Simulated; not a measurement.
# CoPd (R-3m): further runs

The runs below take CoPd through single point, with PBEsol.

Program: an electronic-structure code. These are calculated values, not measurements. Logs are shortened: lines on timing, memory, paths and dates and some standing lists are left out, and cuts for length are marked.

## Step 1: The crystal as given

Symmetry: R-3m, No. 166, trigonal system. Conventional cell: a = 2.692 Å, b = 2.692 Å, c = 12.882 Å, α = 90.00°, β = 90.00°, γ = 120.00°. Around Pd (site symmetry -3m) lie 6 Co at 2.65 Å and 6 Pd at 2.69 Å. Co (site symmetry -3m) is surrounded by 6 Pd at 2.65 Å and 6 Co at 2.69 Å.

The cell comes from a database or a generator and needn't be the stable form of this composition.

## Step 2: Single point, PBEsol, collinear spin, ferromagnetic start

input.yaml

```yaml
crystal:
  lattice:
    - [1.3459330638, 0.7770748167, 4.2939193827]
    - [-1.3459330638, 0.7770748167, 4.2939193827]
    - [0.0, -1.5541496334, 4.2939193827]
  atoms:
    - { symbol: Pd, position: [0.5, 0.5, 0.5] }
    - { symbol: Co, position: [0.0, 0.0, 0.0], spin: 2.0 }
hamiltonian:
  xc: pbesol
  pseudopotentials: { kind: paw }
magnetization:
  spin_polarized: true
  initial_magnetization: 2.0
  spin_locking: { lock_magnetization: hard }
kpoints:
  mp_grid: { grid: [10, 10, 10] }
scf:
  occupations: { method: fermi_dirac, width: 0.05 }
  lower_state_search: "off"
output:
  forces: true
  stress: true
  eigenvalues: true
```

Potentials or basis: built-in PAW.

Run with:

```
$ dft run input.yaml --threads 2 --pin off --max-ram 5632MiB --backend cpu --events-out ev --progress --plain --runs-dir out
```

Output:

```text
Warning: output.stress: scf.convergence.dr2_threshold = 1e-7 eV (the SCF's general default) is looser than the 2e-10 eV advised for a printed stress (1e-10 eV for each atom of the cell: 2). What an SCF threshold leaves in a stress goes as its square root, and in the free energy as the threshold itself, and one threshold admits the most on a small cell: of the crystals measured, under no hybrid functional and no lock of the moments, on runs that ended without the residual-converged pass, on stresses that held no estimate of that error, the worst erred by over 100 MPa in a component at 1e-7 eV an atom and by under 5 at 1e-10. Set scf.convergence.dr2_threshold to 2e-10 eV or tighter. The threshold is an SCF's pass mark: one that does not reach it within its budget of iterations ends unconverged, or closes short of it on a stop that the run arms, and scf.convergence.dr2_threshold's page says what that costs each kind of run
Warning: RAYON_NUM_THREADS=2 ignored (pool sized by the plan → 2); use --threads N
basis.fft_grid_basis auto: the FFT boxes are laid along the combinations [[1, 0, -1], [0, 1, -1], [0, 0, 1]] of the cell's own vectors, 2.692, 2.692 and 4.567 Å long. The dense box has 18×18×32 points. Along the cell's own vectors, as sized, it would have 32×32×32, 3.16 times as many. Of the 12 symmetry operations that the crystal satisfies within crystal.symmetry.tolerance (time reversal apart; of a slab, those that keep its plane) the dense box along the cell's own vectors carries 12, and the one as laid loses 8 of those. basis.fft_grid_basis: typed keeps the cell's own vectors: state it where this run's energies or levels are differenced outside the engine with another run's, or held beside a run that keeps those vectors.
Engine: dft, x86_64-unknown-linux-gnu
Pseudopotentials: kind: paw
Pseudopotential: Pd, paw, valence charge 18, recommended cutoff 420 eV (normal), Pd.paw
Pseudopotential: Co, paw, valence charge 17, recommended cutoff 420 eV (normal), Co.paw
Functional definition: PBEsol
  exchange = pbesol_x
  correlation = pbesol_c
Crystal: 2 atoms, lattice volume = 26.946 Å³
Basis set: ecut = 420 eV, 537 PW (Γ), FFT grids on a1−a3, a2−a3, a3, exchange–correlation on 36×36×64 points (8 copies of the dense FFT grid, shifted against one another)
Bands: 23, of which v1, the nominal top of the filled ones, is band 18 counted from 1 (17 counted from 0)
Symmetry: 12 space group operations
Space group: R-3m (ITA 166), of the structure as read, at distance tolerance 3.0e-5 Å
Magnetic group: BNS 166.97 (UNI 1327), of the structure as read, at distance tolerance 3.0e-5 Å
k-points: 116 of 1000
Non-local potential: Pd, projectors of the file, l = 0: 2, l = 1: 2, l = 2: 2, l = 3: 1
Non-local potential: Co, projectors of the file, l = 0: 3, l = 1: 2, l = 2: 3, l = 3: 1
PAW form: soft (Blöchl's): semilocal exchange-correlation on the pseudo side does not see the compensation charge
PAW frozen core: Pd, regenerated for the run's functional, and the local potential with it (the file was generated under x = pbe(κ = 0.804, μ = 0.2195149727645171), c = pbe(β = 0.06672455060314922))
PAW frozen core: Co, regenerated for the run's functional, and the local potential with it (the file was generated under x = pbe(κ = 0.804, μ = 0.2195149727645171), c = pbe(β = 0.06672455060314922))
PAW one-centre angular grid: Pd, 590 points (default); XC on 64 Gauss nodes
PAW one-centre angular grid: Co, 590 points (default); XC on 64 Gauss nodes
Initial density: superposition of atomic densities (chi_scale 0.1, normalization cell)
Starting moments: Σ|m| = 2 μB on 1 of 2 sites
Initial wavefunctions: pseudopotential atomic-orbital guess
Functional: x = pbesol(κ = 0.804, μ = 0.12345679012345678), c = pbesol(β = 0.046)
SCF iter   1: F=—  HF=-12008.530945 eV  |F-HF|=—  |Δ(HF+E_count)|=         —  Δρ=4.10e-1 (↑1.38e-1 ↓4.10e-1)  dr2=1.16e2  dr2_m=5.11e0  M=2.000 μB ∫|m|=2.000 μB  β_m=0.30  ethr=3.10e-3  ⟨swp⟩=5.6  Hψ=21102  notcnv=0
preconditioner: auto → none  [metal: Δε(μ)=0.006 eV  Ē_g=11.131 eV  σ=0.050 eV  W_gap=0.03  n_scr=8 (ndim 8)  ℏωp=31.2 eV  f_vac=0.000  D(μ)=2.12/eV (n_scr^D=28)  sad-step TF]
SCF iter   2: F=—  HF=-12002.044062 eV  |F-HF|=—  |Δ(HF+E_count)|=    6.49e0  Δρ=2.35e-1 (↑1.63e-1 ↓2.35e-1)  dr2=2.50e1  dr2_m=3.98e-1  M=2.000 μB ∫|m|=2.030 μB  β_m=0.25  ethr=3.10e-3  ⟨swp⟩=3.1  Hψ=13649  notcnv=0  defer=115
SCF iter   3: F=—  HF=-11999.359485 eV  |F-HF|=—  |Δ(HF+E_count)|=    2.68e0  Δρ=8.65e-2 (↑2.51e-2 ↓8.65e-2)  dr2=1.59e0  dr2_m=3.69e-1  M=2.000 μB ∫|m|=2.072 μB  β_m=0.27  ethr=3.10e-3  ⟨swp⟩=3.0  Hψ=13313  notcnv=0  defer=50
SCF iter   4: F=—  HF=-11999.324221 eV  |F-HF|=—  |Δ(HF+E_count)|=   3.53e-2  Δρ=6.21e-2 (↑1.60e-2 ↓6.21e-2)  dr2=7.97e-1  dr2_m=2.65e-1  M=2.000 μB ∫|m|=2.109 μB  β_m=0.39  ethr=3.10e-3  ⟨swp⟩=2.0  Hψ=7944  notcnv=0  defer=63
SCF iter   5: F=—  HF=-11999.353060 eV  |F-HF|=—  |Δ(HF+E_count)|=   2.88e-2  Δρ=1.80e-2 (↑9.60e-3 ↓1.80e-2)  dr2=7.17e-2  dr2_m=4.35e-2  M=2.000 μB ∫|m|=2.189 μB  β_m=0.56  ethr=2.28e-3  ⟨swp⟩=2.5  Hψ=8953  notcnv=0  defer=63
SCF iter   6: F=—  HF=-11999.349389 eV  |F-HF|=—  |Δ(HF+E_count)|=   3.67e-3  Δρ=8.13e-3 (↑5.99e-3 ↓8.13e-3)  dr2=3.78e-2  dr2_m=8.58e-4  M=2.000 μB ∫|m|=2.224 μB  β_m=0.64  ethr=2.05e-4  ⟨swp⟩=2.3  Hψ=7604  notcnv=0  defer=66
SCF iter   7: F=—  HF=-11999.351758 eV  |F-HF|=—  |Δ(HF+E_count)|=   2.37e-3  Δρ=6.28e-3 (↑5.08e-3 ↓6.28e-3)  dr2=2.89e-2  dr2_m=2.99e-4  M=2.000 μB ∫|m|=2.226 μB  β_m=0.82  ethr=1.08e-4  ⟨swp⟩=1.9  Hψ=6521  notcnv=0  defer=66
SCF iter   8: F=—  HF=-11999.350638 eV  |F-HF|=—  |Δ(HF+E_count)|=   1.12e-3  Δρ=1.03e-3 (↑9.90e-4 ↓1.03e-3)  dr2=3.49e-4  dr2_m=1.33e-4  M=2.000 μB ∫|m|=2.239 μB  β_m=0.80  ethr=8.24e-5  ⟨swp⟩=1.9  Hψ=5937  notcnv=0  defer=66
SCF iter   9: F=—  HF=-11999.350582 eV  |F-HF|=—  |Δ(HF+E_count)|=   5.60e-5  Δρ=6.43e-4 (↑3.18e-4 ↓6.43e-4)  dr2=7.33e-5  dr2_m=5.29e-5  M=2.000 μB ∫|m|=2.240 μB  β_m=0.90  ethr=9.98e-7  ⟨swp⟩=2.3  Hψ=8222  notcnv=0  defer=66
SCF iter  10: F=—  HF=-11999.350604 eV  |F-HF|=—  |Δ(HF+E_count)|=   2.21e-5  Δρ=6.38e-4 (↑2.15e-4 ↓6.38e-4)  dr2=2.14e-4  dr2_m=1.23e-5  M=2.000 μB ∫|m|=2.240 μB  β_m=0.72  ethr=2.09e-7  ⟨swp⟩=1.9  Hψ=6355  notcnv=0  defer=66
SCF iter  11: F=—  HF=-11999.350592 eV  |F-HF|=—  |Δ(HF+E_count)|=   1.24e-5  Δρ=9.75e-5 (↑5.02e-5 ↓9.75e-5)  dr2=4.32e-6  dr2_m=2.03e-7  M=2.000 μB ∫|m|=2.241 μB  β_m=0.63  ethr=2.09e-7  ⟨swp⟩=1.0  Hψ=5273  notcnv=0  defer=66
SCF iter  12: F=—  HF=-11999.350591 eV  |F-HF|=—  |Δ(HF+E_count)|=   8.61e-7  Δρ=4.00e-5 (↑1.80e-5 ↓4.00e-5)  dr2=3.74e-7  dr2_m=5.94e-8  M=2.000 μB ∫|m|=2.240 μB  β_m=0.78  ethr=1.23e-8  ⟨swp⟩=2.2  Hψ=7071  notcnv=0  defer=66
SCF iter  13: F=—  HF=-11999.350591 eV  |F-HF|=—  |Δ(HF+E_count)|=   2.79e-8  Δρ=2.55e-5 (↑1.30e-5 ↓2.55e-5)  dr2=2.33e-7  dr2_m=1.08e-8  M=2.000 μB ∫|m|=2.240 μB  β_m=0.64  ethr=2.86e-10  ⟨swp⟩=5.7  Hψ=17271  notcnv=0
SCF iter  14: F=-11999.350591 eV  HF=-11999.350591 eV  |F-HF|=4.18e-9  |Δ(HF+E_count)|=   3.92e-8  Δρ=3.94e-6 (↑1.36e-6 ↓3.94e-6)  dr2=5.08e-9  dr2_m=7.72e-10  M=2.000 μB ∫|m|=2.240 μB  ethr=2.86e-10  ⟨swp⟩=2.3  Hψ=17301  notcnv=0
SCF 1 converged in 14 iterations: F = -11999.350591 eV  dr2 = 5.08e-9
SCF converged after 14 iterations
Stability checked in part: among states of this total moment the steps that led to this state did not find it unstable. No probe was made; neither looks for a lower state of another moment (fixed_total_moment; see scf.lower_state_search)
Magnetization: 2.0000 μB (18.5000 up, 16.5000 down)
Absolute magnetization: 2.2405 μB (∫|ρ↑−ρ↓|, with the PAW one-centre terms)
Spin contamination: 0.1098 ħ² per cell (⟨S²⟩ above its minimum at these occupations)
Per-site moments (μB) at R_I (Å): [(0.19299550487594075, 1.0933053176178817), (1.9126983879182409, 1.0933053176178817)]
Free energy (F): -11999.350591 eV
Harris-Foulkes:  -11999.350591 eV  (|F-HF|=4.18e-9)
Internal energy: -11999.328069 eV  (E = F + TS)
E sigma→0 (E₀):  -11999.339330 eV
Entropy (-TS):   -0.022522 eV (-11.261 meV/atom)
Fermi energy:    18.263235 (↑ 18.153153, ↓ 18.373317) eV
--- Per-component energies (eV) ---
  E_band       = -419.250530
  E_kinetic    = 962.687461
  E_local      = -4759.336064  (includes V_loc(G=0)·N_el)
  E_nonlocal   = 677.347776
  E_hartree    = 1965.502562
  E_xc         = -323.853856
  E_vxc        = -413.572409  (∫ρ·V_xc dr)
  E_paw        = -5168.027765  (= ΣΔE_a)
  E_vpaw       = -817.378052  (= ΣTr[D̂ρ^β])
  E_aug_tail   = 0.000257  (compensation charges beyond the density's cutoff)
  E_ewald      = -5354.139383
  E_core_change = 0.490943  (= ΣΔE_core)
  E_smearing   = -0.022522  (= −TS)
  E_closure    = 0.000000  (closes the sum)
  Σ components = -11999.350591   (vs F -11999.350591, Δ=0.00e0)
--- Forces (eV/Å), atoms counted from 1 ---
  atom   1  Pd    -0.00000000    -0.00000000    -0.00000000
  atom   2  Co     0.00000000     0.00000000     0.00000000
  max |Σ_I F_I| component: 3.37e-29 eV/Å
--- Stress (GPa, compression-positive) ---
      -10.774817       0.000000       0.000000
        0.000000     -10.774817      -0.000000
        0.000000      -0.000000      -9.259522
  P = ⅓ Tr σ = -10.2697 GPa (-102.697 kbar)
--- Band table (eV; the first three rows and the last of 232) ---
  k-point 0 ↑: bands = ["-77.4918", "-66.3040", "-40.9788", "-40.7868", "-40.7868", "-32.1160", "-31.7945", "-31.7945", "10.2424", "12.7639", "14.9633", "14.9633", "15.5382", "15.5382", "15.5910", "16.6253", "16.6253", "17.5714", "17.5714", "18.6050", "24.6365", "35.2862", "37.3452"]
  k-point 1 ↑: bands = ["-77.4906", "-66.2994", "-40.9774", "-40.7965", "-40.7892", "-32.1113", "-31.8331", "-31.8038", "10.5683", "12.9924", "14.8182", "15.1522", "15.3751", "15.6227", "15.6654", "16.5114", "16.6469", "16.6672", "17.4987", "19.8456", "24.7509", "35.0697", "36.4812"]
  k-point 2 ↑: bands = ["-77.4875", "-66.2871", "-40.9737", "-40.8221", "-40.7956", "-32.0989", "-31.9335", "-31.8283", "11.4676", "13.5086", "14.5718", "14.8726", "15.5605", "15.7249", "15.8728", "15.9200", "16.4159", "16.8300", "17.3131", "21.5071", "25.2608", "31.8115", "35.4631"]
  k-point 115 ↓: bands = ["-75.2309", "-66.1272", "-38.7259", "-38.5938", "-38.5938", "-31.8727", "-31.6491", "-31.6491", "12.0320", "12.4642", "14.8939", "15.3127", "15.3127", "16.9902", "16.9902", "17.1132", "17.7523", "17.7523", "18.6161", "18.6161", "31.7449", "33.7145", "35.9020"]
```

Run time: 5.8 s. Hardware: 2 threads of Intel Xeon Platinum 8488C (Sapphire Rapids), shared host; peak memory 0.43 GiB.

Results:

```
Free energy     : -11999.3506 eV
Pressure        : -10.3 GPa
Net moment      : 2.00 μB per cell
Absolute moment : 2.24 μB per cell
Site moments    : Pd +0.19; Co +1.91 μB
```

Stress tensor (GPa, compression positive):
```
-10.77   0.00   0.00
  0.00 -10.77   0.00
  0.00   0.00  -9.26
```

Caveat: the total moment is fixed, so each spin has its own Fermi level; the PAW data sets come from PBE, with cores solved anew for the run's functional, which leaves a small shift of forces and pressure; the thresholds are loose for stress.

## Step 3: Single point, PBEsol, collinear spin, ferromagnetic start

Edit input.yaml of step 2 so:

```diff
@@ -7,3 +7,3 @@
     - { symbol: Pd, position: [0.5, 0.5, 0.5] }
-    - { symbol: Co, position: [0.0, 0.0, 0.0], spin: 2.0 }
+    - { symbol: Co, position: [0.0, 0.0, 0.0], spin: 2.5 }
 hamiltonian:
@@ -13,3 +13,3 @@
   spin_polarized: true
-  initial_magnetization: 2.0
+  initial_magnetization: 2.5
   spin_locking: { lock_magnetization: hard }
```

Potentials or basis: built-in PAW.

Run with:

```
$ dft run input.yaml --threads 2 --pin off --max-ram 5632MiB --backend cpu --events-out ev --progress --plain --runs-dir out
```

It took 4.3 s on 2 threads of Intel Xeon Platinum 8488C (Sapphire Rapids), shared host; peak memory 0.44 GiB.

Results (log left out):

```yaml
Free_energy: -11999.3382 eV
Pressure: -8.8 GPa
Net_moment: 2.50 μB per cell
Absolute_moment: 2.63 μB per cell
Site_moments: Pd +0.46; Co +2.10 μB
```

Stress tensor (GPa, compression positive):
```
-9.35  0.00  0.00
 0.00 -9.35  0.00
 0.00  0.00 -7.69
```

Caveat: the total moment is fixed, so each spin has its own Fermi level; the PAW data sets come from PBE, with cores solved anew for the run's functional, which leaves a small shift of forces and pressure; the thresholds are loose for stress.

## Step 4: Single point, PBEsol, collinear spin, ferromagnetic start

Edit input.yaml of step 3 so:

```diff
@@ -7,3 +7,3 @@
     - { symbol: Pd, position: [0.5, 0.5, 0.5] }
-    - { symbol: Co, position: [0.0, 0.0, 0.0], spin: 2.5 }
+    - { symbol: Co, position: [0.0, 0.0, 0.0], spin: 3.0 }
 hamiltonian:
@@ -13,3 +13,3 @@
   spin_polarized: true
-  initial_magnetization: 2.5
+  initial_magnetization: 3.0
   spin_locking: { lock_magnetization: hard }
```

Run with:

```
$ dft run input.yaml --threads 2 --pin off --max-ram 5632MiB --backend cpu --events-out ev --progress --plain --runs-dir out
```

Wall time 4.7 s (2 threads of Intel Xeon Platinum 8488C (Sapphire Rapids), shared host); peak memory 0.46 GiB.

It converged, with:

```yaml
Free_energy: -11999.0656 eV
Pressure: -5.8 GPa
Net_moment: 3.00 μB per cell
Absolute_moment: 3.02 μB per cell
Site_moments: Pd +0.67; Co +2.30 μB
```

Stress tensor (GPa, compression positive):
```
-6.04  0.00  0.00
 0.00 -6.04  0.00
 0.00  0.00 -5.32
```

Caveat: the total moment is fixed, so each spin has its own Fermi level; the PAW data sets come from PBE, with cores solved anew for the run's functional, which leaves a small shift of forces and pressure; the thresholds are loose for stress.

## Step 5: Single point, PBEsol, collinear spin, ferromagnetic start

Edit input.yaml of step 4 so:

```diff
@@ -7,3 +7,3 @@
     - { symbol: Pd, position: [0.5, 0.5, 0.5] }
-    - { symbol: Co, position: [0.0, 0.0, 0.0], spin: 3.0 }
+    - { symbol: Co, position: [0.0, 0.0, 0.0], spin: 4.0 }
 hamiltonian:
@@ -13,3 +13,3 @@
   spin_polarized: true
-  initial_magnetization: 3.0
+  initial_magnetization: 4.0
   spin_locking: { lock_magnetization: hard }
```

Run with:

```
$ dft run input.yaml --threads 2 --pin off --max-ram 5632MiB --backend cpu --events-out ev --progress --plain --runs-dir out
```

Run time: 3.6 s. Hardware: 2 threads of Intel Xeon Platinum 8488C (Sapphire Rapids), shared host; peak memory 0.46 GiB.

The run converged. Its results:

```yaml
Free_energy: -11997.8304 eV
Pressure: 3.0 GPa
Net_moment: 4.00 μB per cell
Absolute_moment: 4.00 μB per cell
Site_moments: Pd +1.04; Co +2.71 μB
```

Stress tensor (GPa, compression positive):
```
2.93 0.00 0.00
0.00 2.93 0.00
0.00 0.00 3.15
```

Caveat: the total moment is fixed, so each spin has its own Fermi level; the PAW data sets come from PBE, with cores solved anew for the run's functional, which leaves a small shift of forces and pressure; the thresholds are loose for stress.

## Step 6: The runs side by side

| fixed moment (μB) | pressure (GPa) | moment (μB) |
| --- | --- | --- |
| 2.0 | -10.3 | 2.00 |
| 2.5 | -8.8 | 2.50 |
| 3.0 | -5.8 | 3.00 |
| 4.0 | 3.0 | 4.00 |

Alike in all rows: task single point; level PBEsol; potentials or basis built-in PAW; spin collinear, ferromagnetic start; cell as given; k mesh 10 × 10 × 10; cutoff (eV) 420; smearing fermi-dirac 0.05 eV.

Caveats: the total moment is fixed, so each spin has its own Fermi level; the PAW data sets come from PBE, with cores solved anew for the run's functional, which leaves a small shift of forces and pressure; the thresholds are loose for stress.

Absolute energies hang on the potentials; compare differences alone.
